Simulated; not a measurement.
# Compressing GaAs: a fit and a missing row

GaAs, P6_3mc, a = 3.993 Å, c = 6.588 Å. This isn't the usual stable structure of the compound. The program: r2SCAN, PAW, 500 eV, Γ-centred 12×12×4 mesh on 4 atoms, Gaussian smearing 0.02 eV; no spin polarisation. Shape and atoms are relaxed at each volume; pressure is positive in compression.

```
V (Å³/atom) P (GPa)
     21.382     5.13
     22.064        ?
     22.747     0.00
     23.429    -1.99
     24.111    -3.66
```

Problem. Take V0 = 22.747 Å³/atom, fit the third-order Birch–Murnaghan form to the other rows, and predict the missing pressure.

Solution. With the Eulerian strain f = ½[(V0/V)^(2/3) − 1] and y = P/[3f(1 + 2f)^(5/2)], the form is the line y = B0 + 1.5 B0 (B0′ − 4) f. Rows (f, y): 0.02106, 73.2; -0.00975, 71.5; -0.01904, 70.6. Means f = -0.002577, y = 71.767; Σ(Δf)² = 0.0008812, ΣΔfΔy = 0.05500; the slope is their ratio. y = 71.93 + 62.41 f GPa, so B0 = 71.9 GPa and B0′ = 4 + 2 × (62.41)/(3 × 71.93) = 4.58. At V = 22.064, f = 0.01027, y = 72.57 and P = 2.35 GPa. The run gave 2.35 GPa, the same to the digits shown.

Time and hardware: 8 of the runs behind this (inputs of 4 atoms) took 37 to 98 s of wall time each (median 76 s), on one thread of Intel Xeon Platinum 8259CL (Skylake/Cascade Lake) or Intel Xeon Platinum 8581C (Emerald Rapids). The hosts were shared, and the program was a development build.
